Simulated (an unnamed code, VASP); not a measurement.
One calculation of AlAs, two programs

```
Al As
1.0
     4.00239    0.00000    0.00000
    -2.00120    3.46617    0.00000
     0.00000    0.00000    6.57780
Al As
2 2
Cartesian
  0.0000 2.3108 0.0045
  2.0012 1.1554 3.2934
  0.0000 2.3108 2.2688
  2.0012 1.1554 5.5577
```

Change from the starting cell: all As atoms moved -0.200 Å, as atom 3 along Cartesian [0 0 1].

Alike in both runs: task single point; functional PBE; k mesh 9 × 9 × 4; occupations gaussian, width 0.05 eV; no spin polarisation.

|  | VASP | unnamed code |
| --- | --- | --- |
| version | VASP 6.6.1 | unnamed code |
| potentials or method | VASP PAW PBE potentials, release 64 (Al, As) | scalar-relativistic, plane waves, PAW |
| plane-wave cutoff (eV) | 520 | 420 |
| valence electrons in the cell | 16 | 36 |

|  | VASP | unnamed code | unnamed code less VASP |
| --- | --- | --- | --- |
| gap on the k mesh at the Fermi level (eV) | 1.39 | 1.41 | +0.017 |
| least direct gap on the mesh (eV) | 1.70 | 1.69 | -0.006 |
| pressure (GPa) | 3.5 | 3.3 | -0.19 |
| largest component of the traceless stress (GPa) | 8.63 | 8.51 | -0.117 |
| rms of the force components (eV/Å) | 1.439 | 1.427 | -0.0117 |

Atom by atom the forces differ by 0.012 eV/Å (rms over components). With one functional, cell and mesh, what is left measures potentials, basis and numerics. The two sets of potentials don't hold the same shells in valence.

Caveats: an odd mesh through Γ misses points on the zone boundary, where band edges often lie; forces of over 1 eV/Å show positions far from the minimum, so gaps and moduli don't describe the material at rest.
